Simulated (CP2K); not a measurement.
# How the settings of CP2K move a run on HBr

Simulated with CP2K 2026.2. This is a test of settings. The cell began as a measured structure and was relaxed with r2SCAN+rVV10 in plane waves (unnamed code). All runs are without spin polarisation.

It is orthorhombic, Cmc2_1 (No. 36); a = 6.113 Å, b = 5.226 Å, c = 5.383 Å in the conventional setting, 21.49 Å³ an atom. H is surrounded by 1 Br at 1.45 Å; Br is surrounded by 1 H at 1.45 Å.

The base run uses PBE in the SZV-MOLOPT-SR basis.

```
&GLOBAL
 PROJECT run
 RUN_TYPE ENERGY_FORCE
 PRINT_LEVEL LOW
&END GLOBAL
&FORCE_EVAL
 METHOD QS
 STRESS_TENSOR ANALYTICAL
 &DFT
  BASIS_SET_FILE_NAME BASIS_MOLOPT
  POTENTIAL_FILE_NAME GTH_POTENTIALS
  &QS
   EXTRAPOLATION USE_GUESS
  &END QS
  &MGRID
   CUTOFF 350
   REL_CUTOFF 50
  &END MGRID
  &XC
   &XC_FUNCTIONAL PBE
   &END XC_FUNCTIONAL
  &END XC
  &KPOINTS
   SCHEME MONKHORST-PACK 5 5 5
   SYMMETRY F
   FULL_GRID F
  &END KPOINTS
  &SCF
   ADDED_MOS 10
   EPS_SCF 1e-6
   MAX_SCF 80
   &DIAGONALIZATION
   &END DIAGONALIZATION
   &MIXING
    METHOD BROYDEN_MIXING
    ALPHA 0.3
   &END MIXING
   &SMEAR
    METHOD FERMI_DIRAC
    ELECTRONIC_TEMPERATURE [K] 232
   &END SMEAR
   &PRINT
    &ITERATION_INFO
    &END ITERATION_INFO
   &END PRINT
  &END SCF
  &PRINT
   &BAND_STRUCTURE
    FILE_NAME bands.bs
    ADDED_MOS 6
    &KPOINT_SET
     UNITS B_VECTOR
     SPECIAL_POINT 0.00000000 0.00000000 0.00000000
     NPOINTS 0
    &END KPOINT_SET
    &KPOINT_SET
     UNITS B_VECTOR
     SPECIAL_POINT 0.50000000 0.50000000 0.00000000
     NPOINTS 0
    &END KPOINT_SET
    &KPOINT_SET
     UNITS B_VECTOR
     SPECIAL_POINT 0.56725899 0.43274101 0.00000000
     NPOINTS 0
    &END KPOINT_SET
    &KPOINT_SET
     UNITS B_VECTOR
     SPECIAL_POINT 0.43274101 -0.43274101 0.00000000
     NPOINTS 0
    &END KPOINT_SET
    &KPOINT_SET
     UNITS B_VECTOR
     SPECIAL_POINT 0.00000000 0.00000000 -0.50000000
     NPOINTS 0
    &END KPOINT_SET
    &KPOINT_SET
     UNITS B_VECTOR
     SPECIAL_POINT 0.43274101 -0.43274101 -0.50000000
     NPOINTS 0
    &END KPOINT_SET
    &KPOINT_SET
     UNITS B_VECTOR
     SPECIAL_POINT 0.56725899 0.43274101 -0.50000000
     NPOINTS 0
    &END KPOINT_SET
    &KPOINT_SET
     UNITS B_VECTOR
     SPECIAL_POINT 0.50000000 0.50000000 -0.50000000
     NPOINTS 0
    &END KPOINT_SET
    &KPOINT_SET
     UNITS B_VECTOR
     SPECIAL_POINT 0.50000000 0.00000000 0.00000000
     NPOINTS 0
    &END KPOINT_SET
   &END BAND_STRUCTURE
  &END PRINT
 &END DFT
 &SUBSYS
  &CELL
   A 4.02102651 0.00000000 0.00000000
   B 0.62497007 3.97216145 0.00000000
   C 0.00000000 0.00000000 5.38278166
  &END CELL
  &COORD
   SCALED
   H 0.94009645 0.05990355 0.18433869
   H 0.05990355 0.94009645 0.68433869
   Br 0.74271333 0.25728667 -0.00533869
   Br 0.25728667 0.74271333 0.49466131
  &END COORD
  &KIND H
   BASIS_SET SZV-MOLOPT-SR-GTH
   POTENTIAL GTH-PBE
  &END KIND
  &KIND Br
   BASIS_SET SZV-MOLOPT-SR-GTH
   POTENTIAL GTH-PBE
  &END KIND
 &END SUBSYS
 &PRINT
  &STRESS_TENSOR
  &END STRESS_TENSOR
  &FORCES
  &END FORCES
 &END PRINT
&END FORCE_EVAL
```

Command: `cp2k.psmp -i run.inp`. It took 4.3 s on 2 threads of Intel(R) Xeon(R) Platinum 8275CL CPU @ 3.00GHz (Skylake/Cascade Lake), with other jobs on the host, peak memory 0.26 GiB.

It converged with a gap of 7.89 eV and a pressure of 4.95 GPa (positive in compression). Pressures on CP2K's grid carry noise of some tenths of a GPa.

Each further run moved one setting: EPS_SCF (SCF threshold); KPOINTS (Monkhorst-Pack mesh); XC_FUNCTIONAL (functional, with the PBE potentials kept); CUTOFF (density grid cutoff in Ry); BASIS_SET (basis set). Changes are from the base run, which isn't itself converged in every setting; energies of another Hamiltonian, functional, basis or charge aren't compared, and those at a high electronic temperature are mostly its entropy term. CP2K's gap is over the listed points.

```tsv
setting	how it ended	gap change (eV)	energy change (meV/atom)	pressure change (GPa)	time (s)
EPS_SCF = 1e-9	converged	0.00	0.0	0.00	5.9
KPOINTS = 4x4x4	converged	0.00	-0.1	0.00	3.6
KPOINTS = 3x3x3	converged	0.00	1.4	0.05	3.2
XC_FUNCTIONAL = OLYP	converged	0.04	–	2.00	4
CUTOFF = 120	converged	0.01	-80.3	2.46	3.6
BASIS_SET = TZVP-MOLOPT-SR-GTH (poor on purpose)	refused	–	–	–	0.89
```

EPS_SCF = 1e-9 changes nothing that matters here. KPOINTS = 4x4x4 changes nothing that matters here. With BASIS_SET = TZVP-MOLOPT-SR-GTH nothing was computed: that basis isn't in the file for these elements.

The end of the log, shortened, for BASIS_SET = TZVP-MOLOPT-SR-GTH:

```
 ===== Routine Calling Stack =====
            3 read_qs_kind
            2 create_qs_kind_set
            1 CP2K
--------------------------------------------------------------------------
MPI_ABORT was invoked on rank 0 in communicator MPI_COMM_WORLD
  Proc: [[18154,0],0]
  Errorcode: 1
NOTE: invoking MPI_ABORT causes Open MPI to kill all MPI processes.
You may or may not see output from other processes, depending on
exactly when Open MPI kills them.
--------------------------------------------------------------------------
```

The runs are scalar-relativistic, without spin-orbit coupling.
